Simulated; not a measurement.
Level of theory: DFT PBE, scalar-relativistic, plane waves, PAW. All cells share a 420 eV cutoff and Γ-centred k meshes spaced at most about 0.3 Å⁻¹ (about 0.25 or finer for metals, 2π included). No spin polarisation.

Temperature and zero-point effects are left out.

Question: Which of these relaxed structures of Ta3Sb is the lowest in energy?
A.

```
CELL_PARAMETERS angstrom
-2.05544 2.05544 4.47024
2.05544 -2.05544 4.47024
2.05544 2.05544 -4.47024
ATOMIC_POSITIONS crystal
Ta 0.50000 0.50000 0.00000
Ta 0.25000 0.75000 0.50000
Ta 0.75000 0.25000 0.50000
Sb 0.00000 0.00000 0.00000
```

B.

```
CELL_PARAMETERS angstrom
5.29715 0.00000 0.00000
0.00000 5.29715 0.00000
0.00000 0.00000 5.29715
ATOMIC_POSITIONS crystal
Ta 0.25000 0.00000 0.50000
Ta 0.50000 0.75000 0.00000
Ta 0.75000 0.00000 0.50000
Ta 0.50000 0.25000 0.00000
Ta 0.00000 0.50000 0.75000
Ta 0.00000 0.50000 0.25000
Sb 0.00000 0.00000 0.00000
Sb 0.50000 0.50000 0.50000
```

C.

```
CELL_PARAMETERS angstrom
4.75223 0.00000 0.00000
-2.37611 4.11555 0.00000
0.00000 0.00000 8.14976
ATOMIC_POSITIONS crystal
Ta 0.00000 0.00000 0.25000
Ta 0.00000 0.00000 0.75000
Ta 0.33333 0.66667 0.58175
Ta 0.66667 0.33333 0.08175
Ta 0.33333 0.66667 0.91825
Ta 0.66667 0.33333 0.41825
Sb 0.33333 0.66667 0.25000
Sb 0.66667 0.33333 0.75000
```

Answer: B. The next of these, A, lies 193 meV/atom higher. Forms: B A15 type, Pm-3n; A TiAl3 (D0_22) type, I4/mmm; C Na3As type, P6_3/mmc. Counting Ta atoms around Sb (those within 1.25 times the shortest such distance or 1.15 times the sum of covalent radii, 1.27 where that leaves under three; a plus sign parts nearer from farther groups): B has Sb 12; A has Sb 12; C has Sb 5+6. Origin: A and C, invented; B, reached from a cell as deposited in COD, among other starts.

These runs have no spin–orbit coupling, which can matter for Sb and Ta. Cells relaxed within their symmetry can be saddle points. Some structure types and database cells were kept out of the candidates from the start, so a known form may be missing.
